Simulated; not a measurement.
Runs of the program on SrCo2As2. It takes space group I4/mmm (No. 139, tetragonal). Conventional cell: a = 3.982 Å, b = 3.982 Å, c = 11.449 Å, α = 90.00°, β = 90.00°, γ = 90.00°. Around Sr (site symmetry 4/mmm) lie 8 As at 3.29 Å and 8 Co at 3.49 Å. As (site symmetry 4mm) is surrounded by 4 Co at 2.30 Å. Around Co (site symmetry -4m2) lie 4 As at 2.30 Å. The cell is a database's computed one.

| fixed moment (μB) | pressure (GPa) | moment (μB) | largest force (eV/Å) |
| --- | --- | --- | --- |
| 4.0 | 6.6 | 4.00 | (a) |
| 1.0 | 2.1 | 1.00 | 0.57 |
| 3.0 | 4.4 | 3.00 | 0.82 |
| 2.0 | 2.8 | 2.00 | (b) |
| 5.0 | 9.6 | 5.00 | 1.77 |

Alike in all rows: task single point; level PBE; potentials or basis built-in PAW; spin collinear, ferromagnetic start; cell as given; k mesh 8 × 8 × 8; cutoff (eV) 420; smearing fermi-dirac 0.05 eV.

Q: Estimate the missing entries.

A: (a) 1.28; (b) 0.51.

Caveats: the total moment is fixed, so each spin has its own Fermi level; the thresholds are loose for stress; forces of over 1 eV/Å show positions far from the minimum, so gaps and moduli don't describe the material at rest (some runs).

Cost: 5 timed runs behind this (PBE single point; inputs of 5 atoms) took 22 to 35 s of wall time each (median 26 s), on 2 threads of Arm Neoverse V2. Launch command: `dft run input.yaml --threads 2 --pin off --max-ram 5632MiB --backend cpu --events-out ev --progress --plain --runs-dir out`. The hosts were shared with other jobs. The program was a development build.
